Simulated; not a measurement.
LaIn3 under changes of volume

One of the cells (27.202 Å³/atom); the others are scaled copies at fixed shape and fractional positions:

```
La In
1.0
     4.77405    0.00000    0.00000
     0.00000    4.77405    0.00000
     0.00000    0.00000    4.77405
La In
1 3
Direct
  0.00000 0.00000 0.00000
  0.50000 0.50000 0.00000
  0.00000 0.50000 0.50000
  0.50000 0.00000 0.50000
```

The cell comes from a database or a generator and needn't be the stable form of this composition.

```yaml
Program: an electronic-structure code
Functional: PBEsol
Potentials_or_basis: built-in PAW
Cutoff: "420 eV (not typed: the program's choice for these potentials)"
k_mesh: 6 × 6 × 6
Occupations: fermi-dirac, width 0.05 eV
Spin: no spin polarisation
```

```tsv
volume (Å³/atom)	energy over the lowest point (meV/atom)	pressure (GPa)
25.570	1.75	1.2
26.114	0.00	-0.1
26.658	2.29	-1.2
27.202	8.15	-2.2
27.746	?	?
28.290	29.12	-3.9
28.834	43.58	-4.6
```

Problem. What does the run at 27.746 Å³/atom give?

Solution. Energy over the lowest point 17.20 meV/atom; pressure -3.1 GPa.

Worked out: A Birch-Murnaghan fit of order 3 (a polynomial in V^(-2/3)) to the other rows has its minimum at 26.07 Å³/atom with B0 = V·E''(V) = 57 GPa and B' = 4.5. It gives 17.21 meV/atom at 27.746 Å³/atom, against the run's 17.20, and -dE/dV = -3.1 GPa, against -3.1.

Energies are extrapolated to zero smearing.

Caveats: the PAW data sets come from PBE, with cores solved anew for the run's functional, which leaves a small shift of forces and pressure.

Cost: 7 timed runs behind this (PBEsol single point; inputs of 4 atoms) needed 1.9 to 3.1 s of wall time each (median 2.4 s), on 2 threads of Arm Neoverse V2. Launch command: `dft run input.yaml --threads 2 --pin off --max-ram 5632MiB --backend cpu --events-out ev --progress --plain --runs-dir out`. The hosts were shared, and the program was a development build.
